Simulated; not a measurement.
SrFe2As2:

```
Sr As Fe
1.0
    -1.96215    1.96215    6.18220
     1.96215   -1.96215    6.18220
     1.96215    1.96215   -6.18220
Sr As Fe
1 2 2
Direct
  0.00000 0.00000 0.00000
  0.64000 0.64000 0.00000
  0.36000 0.36000 0.00000
  0.75000 0.25000 0.50000
  0.25000 0.75000 0.50000
```

Base run:

* Program: an electronic-structure code
* Functional: PBEsol
* Potentials or basis: all-electron LAPW, scalar-relativistic
* Cutoff: 334 eV
* Density cutoff: 1334 eV
* Basis error allowed: 0.001 eV/atom
* k mesh: 10 × 10 × 10
* Occupations: fermi-dirac, width 0.05 eV
* Spin: collinear spin, ferromagnetic start
* Starting moments: [0.0, 0.0, 0.0, 3.0, 3.0] μB

Its results: pressure -5.8 GPa; net moment 0.00 μB per cell; site moments Sr -0.00; As +0.00; Fe -1.73, +1.73 μB; largest force 0.926 eV/Å.

**Question.** The run is repeated on the same cell with these changes: functional from PBEsol to r2SCAN; basis error allowed from 0.001 eV/atom to 0.002 eV/atom. What comes out?

**Answer.** Pressure 2.8 GPa; net moment 5.45 μB per cell; site moments Sr +0.01; As -0.04; Fe +2.74 μB; largest force 0.950 eV/Å.

Caveats: only a ferromagnetic start was run, and an antiferromagnetic order may lie lower in energy (some runs).

Not every run made on this cell is shown here.

Wall-clock times with 5 atoms in the input: r2SCAN band structure, 3.4 min on 4 threads of Arm Neoverse V1; PBEsol single point, 36 min on 4 threads of AMD EPYC (Zen 3). This isn't a like-for-like benchmark. The hosts were shared, so the times are rough. The program was a development build.
